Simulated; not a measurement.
Structure: a 6-atom cell of WN2 (P6_3/mmc) from a materials database, at its r2SCAN minimum. The symmetry is P6_3/mmc (No. 194, hexagonal); conventional cell a = 2.916 Å, c = 7.747 Å, 9.51 Å³ an atom. Around W lie 6 N at 2.09 Å and 6 W at 2.92 Å; around N lie 1 N at 1.40 Å and 3 W at 2.09 Å.

```xyz
6
Lattice="2.9160 0.0000 0.0000 -1.4580 2.5253 0.0000 0.0000 0.0000 7.7467" Properties=species:S:1:pos:R:3 pbc="T T T"
W     0.0000    1.6835    5.8100
W     1.4580    0.8418    1.9367
N     0.0000    0.0000    7.0457
N     0.0000    0.0000    0.7010
N     0.0000    0.0000    3.1724
N     0.0000    0.0000    4.5743
```

The questions ask for values computed with an electronic-structure code on this geometry. (Simulation; no magnetic order is allowed.)

Given (12×12×4 mesh): With PBE the valence top lies at H and the conduction bottom at K–Γ (0.20 of the way from K), 1.28 eV higher; the smallest vertical gap, at H, is 1.73 eV.

Q: How does the gap change from PBE to LDA (12×12×4)?

A: LDA gives an indirect gap of 1.31 eV, from H to K–Γ (0.20 of the way from K); the least direct gap is 1.71 eV at H. The gap differs by +0.03 eV from PBE's.

Q: What does PBE+SOC give for the gap (12×12×4 mesh)?

A: The PBE+SOC gap is indirect, 1.10 eV (H to K–Γ (0.20 of the way from K)), below the direct gap of 1.53 eV at H. The gap differs by -0.18 eV from PBE's.

Q: Estimate the gap with DDH-PBE0 on 6×6×2.

A: With DDH-PBE0 the valence top lies at H and the conduction bottom at K–Γ (0.20 of the way from K), 1.64 eV higher; the smallest vertical gap, at H, is 2.05 eV. The share of exact exchange is 0.072. The gap differs by +0.36 eV from PBE's.

Q: Estimate the gap with PBE0 on 6×6×2.

A: PBE0 gives an indirect gap of 2.55 eV, from H to K–Γ (0.20 of the way from K); the least direct gap is 2.85 eV at H. The gap differs by +1.27 eV from PBE's.

Q: Roughly how does the cost of the LDA run (12×12×4) compare with r2SCAN's (12×12×4)?

A: About 0.3 times as much (7 core-seconds against 22 core-seconds, on 4 threads of Arm Neoverse V1 (shared host)).

Only the levels marked +SOC include spin-orbit coupling.

Where an edge lies off the special points, it is a point of the mesh or the k point where a search put PBE's edge or least direct gap, reused for the other functionals, whose own edges may lie a little apart.

The meshes of the hybrids are coarse, so their gaps aren't converged to the digits shown.

Run but not listed, since they were read on a mesh alone, on too coarse a mesh, or into states of the vacuum: LC-ωPBE.
